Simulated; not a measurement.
GaAs: the change of pressure and energy above lowest point with volume scale

Results calculated with an electronic-structure code, not measured. Free energy against uniform scaling of the volume at fixed shape and fractions; periodic cell, basis, potentials, k mesh and filling as listed.

The cell before it is scaled or strained (space group Imm2, No. 44):
```
GaAs
1.0
     -2.4863     2.6404     1.4898
      2.4863    -2.6404     1.4898
      2.4863     2.6404    -1.4898
Ga As
1 1
Direct
  0.60206 0.10206 0.50000
  0.95242 0.95242 0.00000
```

Settings of every row: functional PBE; dispersion D3(BJ); potentials PAW; wave cutoff 500 eV; density cutoff 2000 eV; k mesh 8x8x8; k shift 0x0x0; occupations fermi dirac; smearing width 0.1 eV; spin none; SCF threshold exponent -9.

Limits: coarse k mesh, up to 40 meV an atom off; stress loosely converged; the cell comes from a prototype or a list of computed structures and needn't be the stable phase.

| row | volume scale | V (Å³/atom) | pressure (GPa) | energy above lowest point (meV/atom) |
| --- | --- | --- | --- | --- |
| 1 | 0.9406 | 18.399 | 0.15 | 0 |
| 2 | 0.9703 | 18.98 | -2.08 | 3.6 |
| 3 | 1 | 19.561 | -3.95 | 14.7 |
| 4 | 1.0297 | 20.142 | -5.5 | 31.9 |
| 5 | 1.0594 | 20.722 | ? | ? |

Question: what pressure and energy above lowest point should row 5 give?

Worked fit of pressure. Take u = (V_r/V)^(2/3) − 1 with V_r = 19.27 Å³ an atom, which is twice the finite (Eulerian) strain; such expansions in the strain, on which the Birch-Murnaghan equation of state is built, carry the rest volume and the bulk modulus. The shown rows have u = 0.03132, 0.01016, -0.00994, -0.02907. Least squares give pressure = −3.056 + 92.89 × u + 302.6 × u² GPa; a straight line predicts inner rows, each left out in turn, worse (root mean square 0.18 against 0.0018 GPa). All shown rows lie on it to the printed digit. The pressure vanishes at u = 0.0300, or V = 18.44 Å³ an atom, and there the bulk modulus at fixed shape and fractions is B = −V dP/dV = (2/3)(1 + u) dP/du = 76.2 GPa. Letting shape and atoms relax would as a rule lower it, by much in layered, chain or molecular crystals. The withheld row has u = -0.04728, so the fit gives −3.056 + 92.89 × (-0.04728) + 302.6 × (-0.04728)² = -6.77 GPa.

The calculation gave -6.79 GPa. The fit lies 0.02 GPa (0.29 % of the column's range) above it; its largest miss of a shown row is 0.00 GPa. This row lies beyond the range of the fit.

Worked fit of energy above lowest point. Take u = (V_r/V)^(2/3) − 1 with V_r = 19.27 Å³ an atom, which is twice the finite (Eulerian) strain; such expansions in the strain, on which the Birch-Murnaghan equation of state is built, carry the rest volume and the bulk modulus. The shown rows have u = 0.03132, 0.01016, -0.00994, -0.02907. Least squares give energy above lowest point = 8.29 − 549.2 × u + 9064 × u² meV/atom; a straight line predicts inner rows, each left out in turn, worse (root mean square 5.2 against 0.11 meV/atom). The rows lie off it by 0.0, 0.0, 0.1, 0.0. Its lowest point lies at u = 0.0303, or V = 18.43 Å³ an atom, and the curvature there gives the bulk modulus at fixed shape and fractions, B = (4/9)(1 + u)² E″(u)/V = 74.4 GPa. Letting shape and atoms relax would as a rule lower it, by much in layered, chain or molecular crystals. The withheld row has u = -0.04728, so the fit gives 8.29 − 549.2 × (-0.04728) + 9064 × (-0.04728)² = 54.5 meV/atom.

The calculation gave 54.3 meV/atom. The fit lies 0.2 meV/atom (0.37 % of the column's range) above it; its largest miss of a shown row is 0.1 meV/atom. This row lies beyond the range of the fit.

Cost: 5 timed runs behind this (inputs of 2 atoms) took 8.5 to 9.5 s of wall time each (median 9 s), on one thread of Arm Neoverse V1. The hosts were shared, and the program was a development build.
